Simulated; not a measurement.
**RbAu: a vibration from a frozen displacement**

Computed with an electronic-structure code, DFT LDA, scalar-relativistic, plane waves, PAW. Settings: plane waves to 420 eV, k-mesh 8×8×8 (Γ-centred), Gaussian smearing 0.03 eV. Spin–orbit coupling is left out, which matters for the heavy elements here. No spin polarisation. Energies are free energies at this smearing, counted from the undisturbed cell; pressure is positive in compression.

Zero of the scan (as given, not relaxed at this level; it stands at -2.3 GPa):

```xyz
2
Lattice="4.0980 0.0000 0.0000 0.0000 4.0980 0.0000 0.0000 0.0000 4.0980" Properties=species:S:1:pos:R:3 pbc="T T T"
Rb    2.0490    2.0490    2.0490
Au    0.0000    0.0000    0.0000
```

Every Au atom is moved by x along the Cartesian unit vector (0.000, 1.000, 0.000); the cell and all other atoms stay fixed. The cell's volume is 68.82 Å³; the moved atoms weigh 196.967 u together and the others 85.468 u. Some rows repeat others by symmetry and weren't run.

| x (Å) | ΔE (meV/cell) | total force on the moved atoms along the move (eV/Å) | pressure (GPa) |
| --- | --- | --- | --- |
| -0.5000 | 95.76 | 0.3848 | -1.1982 |
| -0.4375 | 73.21 | 0.3362 | -1.4438 |
| -0.3750 | 53.69 | 0.2877 | -1.6599 |
| -0.3125 | 37.22 | 0.2391 | -1.8454 |
| -0.2500 | 23.77 | 0.1907 | -1.9990 |
| -0.1875 | 13.35 | 0.1426 | -2.1195 |
| -0.1250 | 5.93 | 0.0948 | -2.2061 |
| -0.0625 | 1.48 | 0.0473 | -2.2583 |
| 0.0000 | 0.00 | 0.0000 | -2.2757 |
| 0.0625 | 1.48 | -0.0473 | -2.2583 |
| 0.1250 | 5.93 | -0.0948 | -2.2061 |
| 0.1875 | 13.35 | -0.1426 | -2.1195 |
| 0.2500 | 23.77 | -0.1907 | -1.9990 |
| 0.3125 | 37.22 | -0.2391 | -1.8454 |
| 0.3750 | 53.69 | -0.2877 | -1.6599 |
| 0.4375 | 73.21 | -0.3362 | -1.4438 |
| 0.5000 | 95.76 | -0.3848 | -1.1982 |

What frequency belongs to this motion?

The force constant is k = −dF/dx = 0.757 eV/Å², from the parabola through x = -0.0625, 0 and 0.0625. In every cell the moved atoms swing against the rest, so the mass is μ = m₁m₂/(m₁ + m₂) = 59.604 u, and ν̃ = 521.5 cm⁻¹ × √(|k|/μ) = 59 cm⁻¹, at this cell's pressure of -2.3 GPa. To first order in x, and within 1 %, the force on every atom lies along the move and, within each of the two groups, in proportion to the atom's mass, so this is itself a mode at the zone centre of this cell, taken without macroscopic field (the transverse frequency in a polar insulator).

How far does the harmonic law reach?

At x = -0.500 Å, kx²/2 = 94.60 meV against the computed 95.76 meV (+1.2 %): the well is still close to harmonic there.

The pressure changes with x². What does that say about the frequency under compression?

With E = k(V)x²/2, k ∝ V^(−2γ) and x scaling with the cell as V^(1/3), P − P0 = −∂E/∂V = (2γ − 2/3) ΔE/V. At x = 0.1250 Å, V(P − P0) = 68.82 × 0.06962 / 160.2 eV = 29.90 meV and ΔE = 5.93 meV, so γ = 1/3 + V(P − P0)/(2ΔE) = 2.86. This is the Grüneisen parameter of the motion under uniform scaling of the cell: shrinking the cell evenly by 1 % in volume raises the frequency by about 2.86 %.

Cost: 9 of the runs behind this (LDA single point; inputs of 2 atoms) took 3.2 to 5.7 s of wall time each (median 3.6 s), on one thread of Arm Neoverse V1 or Intel Xeon 6975P-C (Granite Rapids). Launch command: `dft run input.yaml --threads 1 --pin off --max-ram 2560MiB --backend cpu --events-out ev --progress --plain --runs-dir out`. The hosts were shared with other jobs. The program was a development build.
